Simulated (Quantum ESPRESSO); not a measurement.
# VH2 (Fm-3m) in Quantum ESPRESSO: single point with PBE

Aim: the single point of VH2 with PBE.

Program: Quantum ESPRESSO 7.5. These are calculated values, not measurements. Logs are shortened: lines on timing, memory, paths and dates and some standing lists are left out, and cuts for length are marked.

## Step 1: Starting point

It takes space group Fm-3m (No. 225, cubic). The conventional cell has a = 4.271 Å, b = 4.271 Å, c = 4.271 Å, α = 90.00°, β = 90.00°, γ = 90.00°. V (site symmetry m-3m) is surrounded by 8 H at 1.85 Å. Around H (site symmetry -43m) lie 4 V at 1.85 Å.

## Step 2: Single point, PBE, collinear spin, ferromagnetic start

pw.in

```
&CONTROL
  calculation = 'scf'
  prefix = 'pwscf'
  outdir = './tmp'
  pseudo_dir = './pseudo'
  tprnfor = .true.
  tstress = .true.
  disk_io = 'nowf'
/
&SYSTEM
  ibrav = 0
  nat = 3
  ntyp = 2
  ecutwfc = 60
  ecutrho = 480
  nbnd = 16
  occupations = 'smearing'
  smearing = 'fd'
  degauss = 0.00367493
  nspin = 2
  starting_magnetization(1) = 0.2692
  starting_magnetization(2) = 0
/
&ELECTRONS
  conv_thr = 6d-10
  electron_maxstep = 120
  mixing_beta = 0.3
/
ATOMIC_SPECIES
V     50.9415 v_pbe_v1.4.uspp.F.UPF
H      1.0080 H.pbe-rrkjus_psl.1.0.0.UPF
CELL_PARAMETERS angstrom
   0.0000000000    2.1355000000    2.1355000000
   2.1355000000    0.0000000000    2.1355000000
   2.1355000000    2.1355000000    0.0000000000
ATOMIC_POSITIONS crystal
V      0.0000000000    0.0000000000    0.0000000000
H      0.7500000000    0.7500000000    0.7500000000
H      0.2500000000    0.2500000000    0.2500000000
K_POINTS automatic
11 11 11 0 0 0
```

Potentials or basis: SSSP 1.3 efficiency PBE.

The run is started by

```sh
$ OMP_NUM_THREADS=1 pw.x -in pw.in > pw.out
```

pw.out:

```text
This program is part of the open-source Quantum ESPRESSO suite
     for quantum simulation of materials; please cite
[... 9 lines left out ...]
     --------------------
     sticks:   dense  smooth     PW     G-vecs:    dense   smooth      PW
     Sum        1069     547    163                23409     8363    1459

     Using Slab Decomposition

     bravais-lattice index     =            0
     lattice parameter (alat)  =       5.7071  a.u.
     unit-cell volume          =     131.4393 (a.u.)^3
     number of atoms/cell      =            3
     number of atomic types    =            2
     number of electrons       =        15.00
     number of Kohn-Sham states=           16
     kinetic-energy cutoff     =      60.0000  Ry
     charge density cutoff     =     480.0000  Ry
     scf convergence threshold =      6.0E-10
     mixing beta               =       0.3000
     number of iterations used =            8  plain     mixing
     Exchange-correlation= PBE
                           (   1   4   3   4   0   0   0)

     celldm(1)=   5.707073  celldm(2)=   0.000000  celldm(3)=   0.000000
     celldm(4)=   0.000000  celldm(5)=   0.000000  celldm(6)=   0.000000

     crystal axes: (cart. coord. in units of alat)
               a(1) = (   0.000000   0.707107   0.707107 )
               a(2) = (   0.707107   0.000000   0.707107 )
               a(3) = (   0.707107   0.707107   0.000000 )

     reciprocal axes: (cart. coord. in units 2 pi/alat)
               b(1) = ( -0.707107  0.707107  0.707107 )
               b(2) = (  0.707107 -0.707107  0.707107 )
               b(3) = (  0.707107  0.707107 -0.707107 )

     PseudoPot. # 1 for V  read from file:
     v_pbe_v1.4.uspp.F.UPF
     Pseudo is Ultrasoft + core correction, Zval = 13.0
     Generated by new atomic code, or converted to UPF format
     Using radial grid of  853 points,  6 beta functions with:
                l(1) =   0
                l(2) =   0
                l(3) =   1
                l(4) =   1
                l(5) =   2
                l(6) =   2
     Q(r) pseudized with  8 coefficients,  rinner =    1.100   1.100   1.100
                                                       1.100   1.100

     PseudoPot. # 2 for H  read from file:
     H.pbe-rrkjus_psl.1.0.0.UPF
     Pseudo is Ultrasoft, Zval =  1.0
     Generated using "atomic" code by A. Dal Corso  v.5.1
     Using radial grid of  929 points,  2 beta functions with:
                l(1) =   0
                l(2) =   0
     Q(r) pseudized with 0 coefficients

     atomic species   valence    mass     pseudopotential
     V                13.00    50.94150     V ( 1.00)
     H                 1.00     1.00800     H ( 1.00)

     Starting magnetic structure
     atomic species   magnetization
     V               0.269
     H               0.000

     48 Sym. Ops., with inversion, found

   Cartesian axes

     site n.     atom                  positions (alat units)
         1        V      tau(   1) = (   0.0000000   0.0000000   0.0000000  )
         2        H      tau(   2) = (   1.0606602   1.0606602   1.0606602  )
         3        H      tau(   3) = (   0.3535534   0.3535534   0.3535534  )

     number of k points=    56  Fermi-Dirac smearing, width (Ry)=  0.0037
                       cart. coord. in units 2pi/alat
        k(    1) = (   0.0000000   0.0000000   0.0000000), wk =   0.0007513
        k(    2) = (   0.0642824   0.0642824  -0.0642824), wk =   0.0060105
        k(    3) = (   0.1285649   0.1285649  -0.1285649), wk =   0.0060105
        k(    4) = (   0.1928473   0.1928473  -0.1928473), wk =   0.0060105
        k(    5) = (   0.2571297   0.2571297  -0.2571297), wk =   0.0060105
        k(    6) = (   0.3214122   0.3214122  -0.3214122), wk =   0.0060105
[... 48 lines left out ...]
        k(   55) = (  -0.0642824  -0.4499770   0.7071068), wk =   0.0180316
        k(   56) = (   0.0000000  -0.3856946   0.6428243), wk =   0.0180316

     Dense  grid:    23409 G-vectors     FFT dimensions: (  40,  40,  40)

     Smooth grid:     8363 G-vectors     FFT dimensions: (  30,  30,  30)

     Check: negative core charge=   -0.000008
     Generating pointlists ...
     new r_m :   0.2526 (alat units)  1.4416 (a.u.) for type    1
     new r_m :   0.2526 (alat units)  1.4416 (a.u.) for type    2

     Initial potential from superposition of free atoms

     starting charge      14.9988, renormalised to      15.0000

     negative rho (up, down):  2.856E-04 1.629E-04
     Starting wfcs are   12 randomized atomic wfcs +    4 random wfcs

     Self-consistent Calculation

     iteration #  1     ecut=    60.00 Ry     beta= 0.30
     Davidson diagonalization with overlap
     ethr =  1.00E-02,  avg # of iterations =  4.4

     negative rho (up, down):  2.324E-04 2.498E-04

     total energy              =    -147.39594520 Ry
     estimated scf accuracy    <       0.18998960 Ry

     total magnetization       =     1.73 Bohr mag/cell
     absolute magnetization    =     1.82 Bohr mag/cell

     iteration #  2     ecut=    60.00 Ry     beta= 0.30
     Davidson diagonalization with overlap
     ethr =  1.27E-03,  avg # of iterations =  1.0

     negative rho (up, down):  1.572E-04 9.557E-04

     total energy              =    -147.42197484 Ry
     estimated scf accuracy    <       0.05020945 Ry

     total magnetization       =     1.75 Bohr mag/cell
     absolute magnetization    =     1.84 Bohr mag/cell

     iteration #  3     ecut=    60.00 Ry     beta= 0.30
     Davidson diagonalization with overlap
     ethr =  3.35E-04,  avg # of iterations =  1.3

     negative rho (up, down):  7.740E-05 1.781E-03

     total energy              =    -147.43611557 Ry
     estimated scf accuracy    <       0.01877169 Ry

     total magnetization       =     1.57 Bohr mag/cell
     absolute magnetization    =     1.66 Bohr mag/cell

     iteration #  4     ecut=    60.00 Ry     beta= 0.30
     Davidson diagonalization with overlap
     ethr =  1.25E-04,  avg # of iterations =  1.3

     negative rho (up, down):  1.022E-04 1.493E-03

     total energy              =    -147.44303917 Ry
     estimated scf accuracy    <       0.00404599 Ry

     total magnetization       =     1.22 Bohr mag/cell
     absolute magnetization    =     1.30 Bohr mag/cell

     iteration #  5     ecut=    60.00 Ry     beta= 0.30
     Davidson diagonalization with overlap
     ethr =  2.70E-05,  avg # of iterations =  1.8

     negative rho (up, down):  2.003E-04 3.784E-04

     total energy              =    -147.44722597 Ry
     estimated scf accuracy    <       0.00170427 Ry

     total magnetization       =     0.75 Bohr mag/cell
     absolute magnetization    =     0.82 Bohr mag/cell

     iteration #  6     ecut=    60.00 Ry     beta= 0.30
     Davidson diagonalization with overlap
     ethr =  1.14E-05,  avg # of iterations =  2.1

     negative rho (up, down):  2.904E-04 2.354E-04

     total energy              =    -147.44636996 Ry
     estimated scf accuracy    <       0.00128074 Ry

     total magnetization       =     0.28 Bohr mag/cell
     absolute magnetization    =     0.32 Bohr mag/cell

     iteration #  7     ecut=    60.00 Ry     beta= 0.30
     Davidson diagonalization with overlap
     ethr =  8.54E-06,  avg # of iterations =  2.1

     negative rho (up, down):  2.004E-04 3.116E-04

     total energy              =    -147.44535859 Ry
     estimated scf accuracy    <       0.00055261 Ry

     total magnetization       =    -0.17 Bohr mag/cell
     absolute magnetization    =     0.18 Bohr mag/cell

     iteration #  8     ecut=    60.00 Ry     beta= 0.30
     Davidson diagonalization with overlap
     ethr =  3.68E-06,  avg # of iterations =  2.1

     negative rho (up, down):  3.141E-04 2.120E-04

     total energy              =    -147.44294543 Ry
     estimated scf accuracy    <       0.00112111 Ry

     total magnetization       =     0.32 Bohr mag/cell
     absolute magnetization    =     0.35 Bohr mag/cell

     iteration #  9     ecut=    60.00 Ry     beta= 0.30
     Davidson diagonalization with overlap
     ethr =  3.68E-06,  avg # of iterations =  2.2

     negative rho (up, down):  3.057E-04 2.186E-04

     total energy              =    -147.45287044 Ry
     estimated scf accuracy    <       0.00101060 Ry

     total magnetization       =    -0.24 Bohr mag/cell
     absolute magnetization    =     0.27 Bohr mag/cell

     iteration # 10     ecut=    60.00 Ry     beta= 0.30
     Davidson diagonalization with overlap
     ethr =  3.68E-06,  avg # of iterations =  1.0
[... 37 lines left out ...]
     negative rho (up, down):  2.587E-04 2.611E-04

     total energy              =    -147.45378733 Ry
     estimated scf accuracy    <       0.00000873 Ry

     total magnetization       =    -0.01 Bohr mag/cell
     absolute magnetization    =     0.01 Bohr mag/cell

     iteration # 14     ecut=    60.00 Ry     beta= 0.30
     Davidson diagonalization with overlap
     ethr =  5.82E-08,  avg # of iterations =  2.0

     negative rho (up, down):  2.589E-04 2.609E-04

     total energy              =    -147.45380244 Ry
     estimated scf accuracy    <       0.00000044 Ry

     total magnetization       =     0.01 Bohr mag/cell
     absolute magnetization    =     0.01 Bohr mag/cell

     iteration # 15     ecut=    60.00 Ry     beta= 0.30
     Davidson diagonalization with overlap
     ethr =  2.95E-09,  avg # of iterations =  1.0

     negative rho (up, down):  2.586E-04 2.611E-04

     total energy              =    -147.45380230 Ry
     estimated scf accuracy    <       0.00000032 Ry

     total magnetization       =     0.01 Bohr mag/cell
     absolute magnetization    =     0.01 Bohr mag/cell

     iteration # 16     ecut=    60.00 Ry     beta= 0.30
     Davidson diagonalization with overlap
     ethr =  2.15E-09,  avg # of iterations =  1.0

     negative rho (up, down):  2.598E-04 2.600E-04

     total energy              =    -147.45380105 Ry
     estimated scf accuracy    <       0.00000069 Ry

     total magnetization       =     0.01 Bohr mag/cell
     absolute magnetization    =     0.01 Bohr mag/cell

     iteration # 17     ecut=    60.00 Ry     beta= 0.30
     Davidson diagonalization with overlap
     ethr =  2.15E-09,  avg # of iterations =  2.0

     negative rho (up, down):  2.599E-04 2.600E-04

     total energy              =    -147.45380307 Ry
     estimated scf accuracy    <       0.00000001 Ry

     total magnetization       =     0.00 Bohr mag/cell
     absolute magnetization    =     0.00 Bohr mag/cell

     iteration # 18     ecut=    60.00 Ry     beta= 0.30
     Davidson diagonalization with overlap
     ethr =  8.40E-11,  avg # of iterations =  1.1

     negative rho (up, down):  2.600E-04 2.599E-04

     total energy              =    -147.45380304 Ry
     estimated scf accuracy    <          7.2E-10 Ry

     total magnetization       =     0.00 Bohr mag/cell
     absolute magnetization    =     0.00 Bohr mag/cell

     iteration # 19     ecut=    60.00 Ry     beta= 0.30
     Davidson diagonalization with overlap
     ethr =  4.79E-12,  avg # of iterations =  2.0

     negative rho (up, down):  2.600E-04 2.599E-04

     Magnetic moment per site  (integrated on atomic sphere of radius R)
     atom   1 (R=0.253)  charge=  9.4509  magn= -0.0003
     atom   2 (R=0.253)  charge=  1.1654  magn=  0.0000
     atom   3 (R=0.253)  charge=  1.1654  magn=  0.0000

     End of self-consistent calculation

     Number of k-points >= 100: set verbosity='high' to print the bands.

     the Fermi energy is    13.0997 ev

!    total energy              =    -147.45380307 Ry
     estimated scf accuracy    <          2.5E-10 Ry
     smearing contrib. (-TS)   =      -0.00092140 Ry
     internal energy E=F+TS    =    -147.45288167 Ry

     The total energy is F=E-TS. E is the sum of the following terms:
     one-electron contribution =     -58.16003805 Ry
     hartree contribution      =      34.40771200 Ry
     xc contribution           =     -21.12473220 Ry
     ewald contribution        =    -102.57582342 Ry

     total magnetization       =    -0.00 Bohr mag/cell
     absolute magnetization    =     0.00 Bohr mag/cell

     convergence has been achieved in  19 iterations

     negative rho (up, down):  2.600E-04 2.599E-04

     Forces acting on atoms (cartesian axes, Ry/au):

     atom    1 type  1   force =     0.00000000   -0.00000000    0.00000000
     atom    2 type  2   force =     0.00000000    0.00000000   -0.00000000
     atom    3 type  2   force =    -0.00000000   -0.00000000    0.00000000

     Total force =     0.000000     Total SCF correction =     0.000000

     Computing stress (Cartesian axis) and pressure

     negative rho (up, down):  2.600E-04 2.599E-04
          total   stress  (Ry/bohr**3)                   (kbar)     P=      -70.83
  -0.00048151  -0.00000000   0.00000000          -70.83       -0.00        0.00
  -0.00000000  -0.00048151   0.00000000           -0.00      -70.83        0.00
   0.00000000   0.00000000  -0.00048151            0.00        0.00      -70.83

=------------------------------------------------------------------------------=
   JOB DONE.
=------------------------------------------------------------------------------=
```

Wall time 60 s (1 thread of Arm Neoverse V1, shared host); peak memory 0.14 GiB.

What came out:

- Free energy: -2006.2112 eV
- Pressure: -7.1 GPa
- Band gap on the k mesh: none (metal or under the smearing width)
- Net moment: 0.00 μB per cell
- Absolute moment: 0.00 μB per cell
- Valence electrons inside the program's atomic spheres: V 9.45; H 1.17
